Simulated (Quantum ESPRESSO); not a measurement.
# TiAu (P-6m2) in Quantum ESPRESSO: equation of state

How stiff is TiAu in PBE, and what volume does it want? The cell is scaled to several volumes.

All numbers are computed with Quantum ESPRESSO 7.5; they aren't measurements. Logs are shortened: lines on timing, memory, paths and dates and some standing lists are left out, and cuts for length are marked.

### Step 1. The crystal as given

Symmetry: P-6m2, No. 187, hexagonal system. Conventional cell: a = 2.986 Å, b = 2.986 Å, c = 4.554 Å, α = 90.00°, β = 90.00°, γ = 120.00°. Around Au (site symmetry -6m2) lie 6 Ti at 2.86 Å and 6 Au at 2.99 Å. Ti (site symmetry -6m2) is surrounded by 6 Au at 2.86 Å and 6 Ti at 2.99 Å.

Measurements of this composition are mostly on another form, of space group No. 51.

### Step 2. Single point, PBE, 16.53 Å³/atom

Input file pw.in:

```
&CONTROL
  calculation = 'scf'
  prefix = 'pwscf'
  outdir = './tmp'
  pseudo_dir = './pseudo'
  tprnfor = .true.
  tstress = .true.
  disk_io = 'nowf'
/
&SYSTEM
  ibrav = 0
  nat = 2
  ntyp = 2
  ecutwfc = 60
  ecutrho = 440
  nbnd = 23
  occupations = 'smearing'
  smearing = 'fd'
  degauss = 0.00367493
/
&ELECTRONS
  conv_thr = 4d-10
  electron_maxstep = 120
  mixing_beta = 0.5
/
ATOMIC_SPECIES
Au   196.9666 Au_ONCV_PBE-1.0.oncvpsp.upf
Ti    47.8670 ti_pbe_v1.4.uspp.F.UPF
CELL_PARAMETERS angstrom
   2.9255103325    0.0000000000    0.0000000000
  -1.4627551662    2.5335662670    0.0000000000
   0.0000000000    0.0000000000    4.4610527716
ATOMIC_POSITIONS crystal
Au     0.3333333333    0.6666666667    0.5000000000
Ti     0.0000000000    0.0000000000    0.0000000000
K_POINTS automatic
10 10 6 0 0 0
```

Potentials or basis: SSSP 1.3 efficiency PBE.

Run with:

```sh
$ OMP_NUM_THREADS=1 pw.x -in pw.in > pw.out
```

pw.out:

```text
This program is part of the open-source Quantum ESPRESSO suite
     for quantum simulation of materials; please cite
[... 9 lines left out ...]
     --------------------
     sticks:   dense  smooth     PW     G-vecs:    dense   smooth      PW
     Sum         925     511    151                34833    14039    2369

     Using Slab Decomposition

     bravais-lattice index     =            0
     lattice parameter (alat)  =       5.5284  a.u.
     unit-cell volume          =     223.1351 (a.u.)^3
     number of atoms/cell      =            2
     number of atomic types    =            2
     number of electrons       =        31.00
     number of Kohn-Sham states=           23
     kinetic-energy cutoff     =      60.0000  Ry
     charge density cutoff     =     440.0000  Ry
     scf convergence threshold =      4.0E-10
     mixing beta               =       0.5000
     number of iterations used =            8  plain     mixing
     Exchange-correlation=  SLA  PW   PBX  PBC
                           (   1   4   3   4   0   0   0)

     celldm(1)=   5.528413  celldm(2)=   0.000000  celldm(3)=   0.000000
     celldm(4)=   0.000000  celldm(5)=   0.000000  celldm(6)=   0.000000

     crystal axes: (cart. coord. in units of alat)
               a(1) = (   1.000000   0.000000   0.000000 )
               a(2) = (  -0.500000   0.866025   0.000000 )
               a(3) = (   0.000000   0.000000   1.524880 )

     reciprocal axes: (cart. coord. in units 2 pi/alat)
               b(1) = (  1.000000  0.577350 -0.000000 )
               b(2) = (  0.000000  1.154701  0.000000 )
               b(3) = (  0.000000 -0.000000  0.655789 )

     PseudoPot. # 1 for Au read from file:
     Au_ONCV_PBE-1.0.oncvpsp.upf
     Pseudo is Norm-conserving, Zval = 19.0
     Generated using ONCVPSP code by D. R. Hamann
     Using radial grid of 1278 points,  8 beta functions with:
                l(1) =   0
                l(2) =   0
                l(3) =   1
                l(4) =   1
                l(5) =   2
                l(6) =   2
                l(7) =   3
                l(8) =   3

     PseudoPot. # 2 for Ti read from file:
     ti_pbe_v1.4.uspp.F.UPF
     Pseudo is Ultrasoft + core correction, Zval = 12.0
     Generated by new atomic code, or converted to UPF format
     Using radial grid of  851 points,  6 beta functions with:
                l(1) =   0
                l(2) =   0
                l(3) =   1
                l(4) =   1
                l(5) =   2
                l(6) =   2
     Q(r) pseudized with  6 coefficients,  rinner =    1.000   1.000   1.000
                                                       1.000   1.000

     atomic species   valence    mass     pseudopotential
     Au               19.00   196.96660     Au( 1.00)
     Ti               12.00    47.86700     Ti( 1.00)

     12 Sym. Ops. (no inversion) found

   Cartesian axes

     site n.     atom                  positions (alat units)
         1        Au     tau(   1) = (  -0.0000000   0.5773503   0.7624401  )
         2        Ti     tau(   2) = (   0.0000000   0.0000000   0.0000000  )

     number of k points=    56  Fermi-Dirac smearing, width (Ry)=  0.0037
                       cart. coord. in units 2pi/alat
        k(    1) = (   0.0000000   0.0000000   0.0000000), wk =   0.0033333
        k(    2) = (   0.0000000   0.0000000   0.1092982), wk =   0.0066667
        k(    3) = (   0.0000000   0.0000000   0.2185964), wk =   0.0066667
        k(    4) = (   0.0000000   0.0000000  -0.3278946), wk =   0.0033333
        k(    5) = (   0.0000000   0.1154701   0.0000000), wk =   0.0200000
        k(    6) = (   0.0000000   0.1154701   0.1092982), wk =   0.0400000
[... 48 lines left out ...]
        k(   55) = (   0.3000000   0.5196152   0.2185964), wk =   0.0400000
        k(   56) = (   0.3000000   0.5196152  -0.3278946), wk =   0.0200000

     Dense  grid:    34833 G-vectors     FFT dimensions: (  40,  40,  60)

     Smooth grid:    14039 G-vectors     FFT dimensions: (  27,  27,  45)

     Check: negative core charge=   -0.000003

     Initial potential from superposition of free atoms

     starting charge      29.9999, renormalised to      31.0000

     negative rho (up, down):  1.360E-03 0.000E+00
     Starting wfcs are   20 randomized atomic wfcs +    3 random wfcs

     Self-consistent Calculation

     iteration #  1     ecut=    60.00 Ry     beta= 0.50
     Davidson diagonalization with overlap
     ethr =  1.00E-02,  avg # of iterations =  4.1

     negative rho (up, down):  6.920E-06 0.000E+00

     total energy              =    -379.47754915 Ry
     estimated scf accuracy    <      22.30684500 Ry

     iteration #  2     ecut=    60.00 Ry     beta= 0.50
     Davidson diagonalization with overlap
     ethr =  1.00E-02,  avg # of iterations =  4.9

     negative rho (up, down):  1.547E-04 0.000E+00

     total energy              =    -394.38741856 Ry
     estimated scf accuracy    <      30.47755087 Ry

     iteration #  3     ecut=    60.00 Ry     beta= 0.50
     Davidson diagonalization with overlap
     ethr =  1.00E-02,  avg # of iterations =  3.9

     negative rho (up, down):  2.742E-04 0.000E+00

     total energy              =    -394.22481674 Ry
     estimated scf accuracy    <       7.58264811 Ry

     iteration #  4     ecut=    60.00 Ry     beta= 0.50
     Davidson diagonalization with overlap
     ethr =  1.00E-02,  avg # of iterations =  2.7
[... 91 lines left out ...]
     negative rho (up, down):  4.051E-04 0.000E+00

     total energy              =    -393.94507109 Ry
     estimated scf accuracy    <       0.00000005 Ry

     iteration # 15     ecut=    60.00 Ry     beta= 0.50
     Davidson diagonalization with overlap
     ethr =  1.65E-10,  avg # of iterations =  1.3

     negative rho (up, down):  4.051E-04 0.000E+00

     total energy              =    -393.94507110 Ry
     estimated scf accuracy    <          2.1E-09 Ry

     iteration # 16     ecut=    60.00 Ry     beta= 0.50
     Davidson diagonalization with overlap
     ethr =  6.70E-12,  avg # of iterations =  1.9

     negative rho (up, down):  4.051E-04 0.000E+00

     End of self-consistent calculation

          k = 0.0000 0.0000 0.0000 (  1749 PWs)   bands (ev):

   -88.3181 -39.6975 -39.5217 -39.5217 -38.8017 -15.1744 -14.7489 -14.7489
     9.0137  11.6471  13.0963  13.0963  14.1761  14.1761  17.1333  18.1782
    18.9587  18.9587  20.4645  20.4645  25.0953  32.1022  35.1079

          k = 0.0000 0.0000 0.1093 (  1755 PWs)   bands (ev):

   -88.3181 -39.7013 -39.5217 -39.5217 -38.7974 -15.1790 -14.7490 -14.7490
     9.2029  11.7655  13.0785  13.0785  14.1686  14.1686  16.2881  18.1032
    19.0188  19.0188  20.4769  20.4769  26.2867  31.8264  34.3287

          k = 0.0000 0.0000 0.2186 (  1731 PWs)   bands (ev):

   -88.3181 -39.7089 -39.5217 -39.5217 -38.7889 -15.1880 -14.7492 -14.7492
     9.6259  12.1888  13.0466  13.0466  14.1477  14.1477  14.6351  17.9754
    19.1690  19.1690  20.4703  20.4703  28.8959  31.5549  33.2344

          k = 0.0000 0.0000-0.3279 (  1748 PWs)   bands (ev):

   -88.3181 -39.7126 -39.5217 -39.5217 -38.7847 -15.1926 -14.7493 -14.7493
     9.8613  13.0324  13.0324  13.0384  13.2296  14.1345  14.1345  17.9127
    19.2630  19.2630  20.4472  20.4472  31.1587  31.4316  33.1321

          k = 0.0000 0.1155 0.0000 (  1744 PWs)   bands (ev):

   -88.3175 -39.6959 -39.5357 -39.5252 -38.7940 -15.1681 -14.7967 -14.7597
     9.3235  11.7824  12.9689  13.2818  13.8842  14.1121  17.2987  18.0419
    18.8065  19.1473  20.4735  21.0631  25.0753  32.0432  33.7864
[... 69 lines left out ...]
   -88.3124 -39.6819 -39.6524 -39.5542 -38.7292 -15.1904 -15.1138 -14.8502
    11.1308  12.1652  12.6186  13.6104  14.6856  15.1794  17.4100  17.4623
    19.3592  20.5132  21.1478  23.5154  25.3709  25.9885  28.6300

          k = 0.0000 0.4619 0.1093 (  1759 PWs)   bands (ev):

   -88.3124 -39.6827 -39.6515 -39.5542 -38.7294 -15.1894 -15.1140 -14.8505
    11.1430  12.0281  12.7884  13.6666  14.7803  15.1742  17.0213  17.8830
    19.3655  20.2691  21.1809  22.8294  24.3968  27.4214  29.1475

          k = 0.0000 0.4619 0.2186 (  1749 PWs)   bands (ev):

   -88.3124 -39.6843 -39.6498 -39.5542 -38.7298 -15.1872 -15.1144 -14.8512
    11.1914  11.8584  12.9394  13.7870  15.1089  15.1602  16.6711  18.3090
    19.4014  19.8473  21.2080  21.3227  24.2895  27.6432  30.4261

          k = 0.0000 0.4619-0.3279 (  1766 PWs)   bands (ev):

   -88.3124 -39.6850 -39.6490 -39.5542 -38.7299 -15.1860 -15.1147 -14.8515
    11.2377  11.7695  12.9757  13.8520  15.1510  15.3633  16.4805  18.5917
    19.4328  19.6542  20.5334  21.2142  24.3348  27.4212  31.4831

          k = 0.0000-0.5774 0.0000 (  1754 PWs)   bands (ev):

   -88.3118 -39.6803 -39.6659 -39.5577 -38.7216 -15.2357 -15.1074 -14.8607
    11.0775  12.0103  12.7598  13.5553  15.4603  15.7139  17.3532  17.6443
    18.8999  20.5143  21.4717  22.5508  25.7212  26.9449  28.0046

          k = 0.0000-0.5774 0.1093 (  1750 PWs)   bands (ev):

   -88.3118 -39.6808 -39.6650 -39.5576 -38.7222 -15.2345 -15.1071 -14.8611
    11.0857  11.8960  12.8852  13.6174  15.4586  15.7090  17.4473  17.7854
    18.9138  20.2484  21.4760  22.1566  24.8263  26.8279  28.5675

          k = 0.0000-0.5774 0.2186 (  1758 PWs)   bands (ev):

   -88.3118 -39.6817 -39.6632 -39.5576 -38.7234 -15.2321 -15.1066 -14.8619
    11.1211  11.7372  12.9735  13.7500  15.4538  16.0337  17.1364  18.3801
    18.9666  19.7642  21.3292  21.4808  23.6738  26.5187  29.9170

          k = 0.0000-0.5774-0.3279 (  1760 PWs)   bands (ev):

   -88.3118 -39.6822 -39.6623 -39.5576 -38.7240 -15.2308 -15.1064 -14.8622
    11.1583  11.6544  12.9768  13.8212  15.4505  16.4882  16.7891  18.6706
    18.9683  19.5382  20.9362  21.4823  23.1610  26.4061  30.9956

          k = 0.1000 0.1732 0.0000 (  1751 PWs)   bands (ev):

   -88.3164 -39.6929 -39.5599 -39.5324 -38.7801 -15.1566 -14.8789 -14.7827
     9.9100  12.0143  12.7475  13.4434  13.6769  13.9778  17.5829  17.8777
    18.5720  19.5313  20.4638  22.0613  25.0455  30.9488  31.5400

          k = 0.1000 0.1732 0.1093 (  1757 PWs)   bands (ev):

   -88.3164 -39.6958 -39.5596 -39.5324 -38.7772 -15.1598 -14.8786 -14.7829
    10.0840  12.1078  12.7439  13.3934  13.6556  13.9987  16.7096  18.2602
    18.6598  19.5702  20.4285  21.3726  26.4503  31.0746  31.6663

          k = 0.1000 0.1732 0.2186 (  1739 PWs)   bands (ev):

   -88.3164 -39.7015 -39.5590 -39.5323 -38.7715 -15.1663 -14.8780 -14.7832
    10.4834  12.3792  12.7400  13.2449  13.6257  14.0251  15.5318  18.3548
    18.8926  19.6856  20.3088  20.6325  29.0627  31.4050  32.0421

          k = 0.1000 0.1732-0.3279 (  1732 PWs)   bands (ev):

   -88.3164 -39.7043 -39.5587 -39.5323 -38.7687 -15.1695 -14.8777 -14.7833
    10.7170  12.6772  12.7146  13.0754  13.6210  14.0294  14.9310  18.3426
    19.0447  19.7953  20.2005  20.3400  31.1386  31.8035  32.3118

          k = 0.1000 0.2887 0.0000 (  1760 PWs)   bands (ev):
[... 145 lines left out ...]
   -88.3111 -39.6784 -39.6354 -39.6078 -38.7130 -15.1288 -15.1001 -15.0352
    12.2304  12.4590  12.8960  12.9288  13.0731  17.8003  17.8694  17.9335
    19.2576  19.8840  21.3625  22.6164  23.6797  27.8862  28.6900

          k = 0.3000 0.5196 0.1093 (  1758 PWs)   bands (ev):

   -88.3111 -39.6786 -39.6346 -39.6075 -38.7141 -15.1280 -15.0994 -15.0350
    12.2454  12.5124  12.8106  12.9596  13.1583  17.5994  17.8611  17.9322
    19.2887  19.5863  21.6848  22.8564  23.8566  26.5658  28.4407

          k = 0.3000 0.5196 0.2186 (  1762 PWs)   bands (ev):

   -88.3111 -39.6789 -39.6333 -39.6068 -38.7163 -15.1267 -15.0981 -15.0346
    12.2431  12.6373  12.7425  13.0462  13.2301  17.3842  17.6436  17.9446
    18.7270  19.9718  22.0725  23.0679  24.5458  25.2759  27.3403

          k = 0.3000 0.5196-0.3279 (  1756 PWs)   bands (ev):

   -88.3111 -39.6791 -39.6326 -39.6065 -38.7174 -15.1260 -15.0974 -15.0344
    12.2296  12.6644  12.7890  13.0757  13.2553  17.3993  17.4079  17.9627
    18.4375  20.3826  21.8253  23.8788  23.9981  25.4260  26.6854

     the Fermi energy is    18.0951 ev

!    total energy              =    -393.94507110 Ry
     estimated scf accuracy    <          1.1E-10 Ry
     smearing contrib. (-TS)   =      -0.00185856 Ry
     internal energy E=F+TS    =    -393.94321254 Ry

     The total energy is F=E-TS. E is the sum of the following terms:
     one-electron contribution =    -137.56560639 Ry
     hartree contribution      =      81.47577822 Ry
     xc contribution           =     -43.45340167 Ry
     ewald contribution        =    -294.39998270 Ry

     convergence has been achieved in  16 iterations

     negative rho (up, down):  4.051E-04 0.000E+00

     Forces acting on atoms (cartesian axes, Ry/au):

     atom    1 type  1   force =     0.00000000    0.00000000    0.00000000
     atom    2 type  2   force =     0.00000000    0.00000000    0.00000000

     Total force =     0.000000     Total SCF correction =     0.000000

     Computing stress (Cartesian axis) and pressure

     negative rho (up, down):  4.051E-04 0.000E+00
          total   stress  (Ry/bohr**3)                   (kbar)     P=       73.86
   0.00044767  -0.00000000   0.00000000           65.85       -0.00        0.00
  -0.00000000   0.00044767   0.00000000           -0.00       65.85        0.00
   0.00000000   0.00000000   0.00061099            0.00        0.00       89.88

=------------------------------------------------------------------------------=
   JOB DONE.
=------------------------------------------------------------------------------=
```

It took 65 s on 1 thread of Arm Neoverse V1, shared host; peak memory 0.21 GiB.

What came out:

- Free energy: -5359.8957 eV
- Pressure: 7.4 GPa
- Band gap on the k mesh: none (metal or under the smearing width)

### Step 3. Single point, PBE, 16.88 Å³/atom

pw.in: that of step 2 with these lines changed.

```diff
@@ -29,5 +29,5 @@
 CELL_PARAMETERS angstrom
-   2.9255103325    0.0000000000    0.0000000000
-  -1.4627551662    2.5335662670    0.0000000000
-   0.0000000000    0.0000000000    4.4610527716
+   2.9461131967    0.0000000000    0.0000000000
+  -1.4730565984    2.5514088708    0.0000000000
+   0.0000000000    0.0000000000    4.4924696713
 ATOMIC_POSITIONS crystal
```

Potentials or basis: SSSP 1.3 efficiency PBE.

Run with:

```sh
$ OMP_NUM_THREADS=1 pw.x -in pw.in > pw.out
```

Wall time 66 s (1 thread of Arm Neoverse V1, shared host); peak memory 0.21 GiB.

It converged, with:

```
Free energy            : -5359.9209 eV
Pressure               : 4.1 GPa
Band gap on the k mesh : none (metal or under the smearing width)
```

### Step 4. Single point, PBE, 17.24 Å³/atom

pw.in: that of step 3 with these lines changed.

```diff
@@ -29,5 +29,5 @@
 CELL_PARAMETERS angstrom
-   2.9461131967    0.0000000000    0.0000000000
-  -1.4730565984    2.5514088708    0.0000000000
-   0.0000000000    0.0000000000    4.4924696713
+   2.9664318609    0.0000000000    0.0000000000
+  -1.4832159304    2.5690053501    0.0000000000
+   0.0000000000    0.0000000000    4.5234531999
 ATOMIC_POSITIONS crystal
```

Run with:

```sh
$ OMP_NUM_THREADS=1 pw.x -in pw.in > pw.out
```

Run time: 70 s. Hardware: 1 thread of Arm Neoverse V1, shared host; peak memory 0.22 GiB.

The run converged. Its results:

```yaml
Free_energy: -5359.9323 eV
Pressure: 1.1 GPa
Band_gap_on_the_k_mesh: none (metal or under the smearing width)
```

### Step 5. Single point, PBE, 17.59 Å³/atom

pw.in: that of step 4 with these lines changed.

```diff
@@ -29,5 +29,5 @@
 CELL_PARAMETERS angstrom
-   2.9664318609    0.0000000000    0.0000000000
-  -1.4832159304    2.5690053501    0.0000000000
-   0.0000000000    0.0000000000    4.5234531999
+   2.9864759274    0.0000000000    0.0000000000
+  -1.4932379637    2.5863640209    0.0000000000
+   0.0000000000    0.0000000000    4.5540180000
 ATOMIC_POSITIONS crystal
```

Run with:

```sh
$ OMP_NUM_THREADS=1 pw.x -in pw.in > pw.out
```

It took 74 s on 1 thread of Arm Neoverse V1, shared host; peak memory 0.22 GiB.

It converged, with:

```yaml
Free_energy: -5359.9315 eV
Pressure: -1.5 GPa
Band_gap_on_the_k_mesh: none (metal or under the smearing width)
```

### Step 6. Single point, PBE, 17.94 Å³/atom

pw.in: that of step 5 with these lines changed.

```diff
@@ -29,5 +29,5 @@
 CELL_PARAMETERS angstrom
-   2.9864759274    0.0000000000    0.0000000000
-  -1.4932379637    2.5863640209    0.0000000000
-   0.0000000000    0.0000000000    4.5540180000
+   3.0062544901    0.0000000000    0.0000000000
+  -1.5031272450    2.6034927586    0.0000000000
+   0.0000000000    0.0000000000    4.5841779385
 ATOMIC_POSITIONS crystal
```

Potentials or basis: SSSP 1.3 efficiency PBE.

Run with:

```sh
$ OMP_NUM_THREADS=1 pw.x -in pw.in > pw.out
```

It took 76 s on 1 thread of Arm Neoverse V1, shared host; peak memory 0.22 GiB.

The run converged. Its results:

```
Free energy            : -5359.9198 eV
Pressure               : -3.8 GPa
Band gap on the k mesh : none (metal or under the smearing width)
```

### Step 7. Single point, PBE, 18.29 Å³/atom

pw.in: that of step 6 with these lines changed.

```diff
@@ -29,5 +29,5 @@
 CELL_PARAMETERS angstrom
-   3.0062544901    0.0000000000    0.0000000000
-  -1.5031272450    2.6034927586    0.0000000000
-   0.0000000000    0.0000000000    4.5841779385
+   3.0257761701    0.0000000000    0.0000000000
+  -1.5128880851    2.6203990295    0.0000000000
+   0.0000000000    0.0000000000    4.6139461619
 ATOMIC_POSITIONS crystal
```

Run with:

```sh
$ OMP_NUM_THREADS=1 pw.x -in pw.in > pw.out
```

Run time: 2 min. Hardware: 1 thread of Arm Neoverse V1, shared host; peak memory 0.22 GiB.

Results (log left out):

```
Free energy            : -5359.8985 eV
Pressure               : -5.9 GPa
Band gap on the k mesh : none (metal or under the smearing width)
```

### Step 8. Single point, PBE, 18.64 Å³/atom

pw.in: that of step 7 with these lines changed.

```diff
@@ -29,5 +29,5 @@
 CELL_PARAMETERS angstrom
-   3.0257761701    0.0000000000    0.0000000000
-  -1.5128880851    2.6203990295    0.0000000000
-   0.0000000000    0.0000000000    4.6139461619
+   3.0450491494    0.0000000000    0.0000000000
+  -1.5225245747    2.6370899192    0.0000000000
+   0.0000000000    0.0000000000    4.6433351463
 ATOMIC_POSITIONS crystal
```

Run with:

```sh
$ OMP_NUM_THREADS=1 pw.x -in pw.in > pw.out
```

It took 82 s on 1 thread of Arm Neoverse V1, shared host; peak memory 0.23 GiB.

The run converged. Its results:

```yaml
Free_energy: -5359.8687 eV
Pressure: -7.7 GPa
Band_gap_on_the_k_mesh: none (metal or under the smearing width)
```

### Step 9. Equation of state, PBE

Potentials or basis: SSSP 1.3 efficiency PBE.

This step only gathers the single runs of the series.

What came out:

```yaml
Equilibrium_volume: 17.38 Å³/atom
Bulk_modulus_at_fixed_shape_and_positions: 131 GPa
Pressure_derivative_of_the_bulk_modulus: 4.9
```

Energy against volume, from the lowest point:
```csv
volume (Å³/atom),energy (meV/atom)
16.533,18.30
16.884,5.70
17.236,0.00
17.588,0.42
17.940,6.26
18.291,16.90
18.643,31.82
```

Caveat: the cell was scaled at fixed shape and fractional positions, which overstates the stiffness of a crystal with free parameters, most of all of layers and chains. The run has no spin-orbit coupling, so splittings on Au are missing.
